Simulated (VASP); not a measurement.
CaF2, 3 atoms in the cell. It takes space group P4/mmm (No. 123, tetragonal). The conventional cell has a = 3.750 Å, b = 3.750 Å, c = 3.023 Å, α = 90.00°, β = 90.00°, γ = 90.00°. Around Ca (site symmetry 4/mmm) lie 8 F at 2.41 Å. Around F (site symmetry mmm) lie 4 Ca at 2.41 Å and 4 F at 2.65 Å. The cell comes from a database or a generator and needn't be the stable form of this composition.

```yaml
Program: VASP 6.6.1
Task: relaxation of cell and atoms
Functional: SCAN
Potentials_or_basis: VASP PAW PBE potentials, release 64 (Ca_sv, F)
Cutoff: 600 eV
k_mesh: 7 × 7 × 9
Occupations: fermi-dirac, width 0.05 eV
Spin: no spin polarisation
Further_INCAR_settings: ALGO = Normal; EDIFF = 1e-06; IBRION = 2; EDIFFG = -0.02; NSW = 40; ISIF = 3
```

Potentials or basis: VASP PAW PBE potentials, release 64 (Ca_sv, F).

The run is started by

```sh
$ cat potpaw_PBE.64/Ca_sv/POTCAR potpaw_PBE.64/F/POTCAR > POTCAR
$ mpirun -np 1 vasp_std > vasp.out
```

Hardware: 1 thread of Intel(R) Xeon(R) Platinum 8488C (Sapphire Rapids), with other jobs on the host.

**Question.** How long does it take, and how much memory?

**Answer.** It took 8.1 min on 1 thread of Intel(R) Xeon(R) Platinum 8488C (Sapphire Rapids), on a shared host, peak memory 0.2 GiB. Counts: scf iterations 68, k points 50, ion steps 5.
